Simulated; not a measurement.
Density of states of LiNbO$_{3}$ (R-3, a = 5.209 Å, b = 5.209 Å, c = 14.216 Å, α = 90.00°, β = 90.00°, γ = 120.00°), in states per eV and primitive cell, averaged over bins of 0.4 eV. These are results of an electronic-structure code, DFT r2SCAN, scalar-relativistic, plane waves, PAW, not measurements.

Cutoff 500 eV; k points 6×6×6 on the computed 10-atom cell (Γ-centred); Gaussian smearing, width 0.02 eV; no spin polarisation.

The cell is relaxed at this level. The states (both spins) are summed by tetrahedra on a 9×9×9 mesh at the self-consistent density. Energies are bin centres; the table starts no lower than −8 eV and ends at 6 eV, or lower where the solved bands end.

The gap is 4.43 eV at this level, with the zero inside it.

```
E − E_F (eV) total O 2p Nb 4d O 2s Li 2s
       -6.45   5.71   3.59   1.85  0.05   0.11
       -6.05   9.70   6.38   2.87  0.13   0.12
       -5.65   6.68   4.57   1.76  0.11   0.05
       -5.25   7.29   5.26   1.54  0.17   0.06
       -4.85   6.08   4.58   1.13  0.12   0.05
       -4.45   6.18   4.89   0.91  0.12   0.07
       -4.05   6.38   5.12   0.88  0.15   0.06
       -3.65   6.59   5.66   0.58  0.10   0.05
       -3.25   9.13   8.17   0.54  0.09   0.04
       -2.85  11.01  10.22   0.41  0.05   0.05
       -2.45  15.17  14.55   0.25  0.03   0.03
       -2.05   0.08   0.07   0.00  0.00   0.00
       -1.65   0.00   0.00   0.00  0.00   0.00
       -1.25   0.00   0.00   0.00  0.00   0.00
       -0.85   0.00   0.00   0.00  0.00   0.00
       -0.45   0.00   0.00   0.00  0.00   0.00
       -0.05   0.00   0.00   0.00  0.00   0.00
        0.35   0.00   0.00   0.00  0.00   0.00
        0.75   0.00   0.00   0.00  0.00   0.00
        1.15   0.00   0.00   0.00  0.00   0.00
        1.55   0.00   0.00   0.00  0.00   0.00
        1.95   0.00   0.00   0.00  0.00   0.00
        2.35   6.13   1.37   4.45  0.06   0.06
        2.75   5.09   1.13   3.69  0.03   0.05
        3.15   8.82   2.21   6.12  0.06   0.11
        3.55   9.96   2.64   6.68  0.07   0.14
        3.95   0.00   0.00   0.00  0.00   0.00
        4.35   0.00   0.00   0.00  0.00   0.00
        4.75   0.00   0.00   0.00  0.00   0.00
        5.15   0.00   0.00   0.00  0.00   0.00
        5.55   0.00   0.00   0.00  0.00   0.00
```

The columns after the total are the main Löwdin projections on the occupied valence shells of the potentials; 3 others are left out. The rest of the total lies in those, in shells that are empty in the free atom, which aren't projected, and between the atoms.

This form isn't the usual stable structure of the compound.

Cost: 1 run of about 3.1 core-minutes, on Intel Xeon Platinum 8488C (Sapphire Rapids) (shared hosts).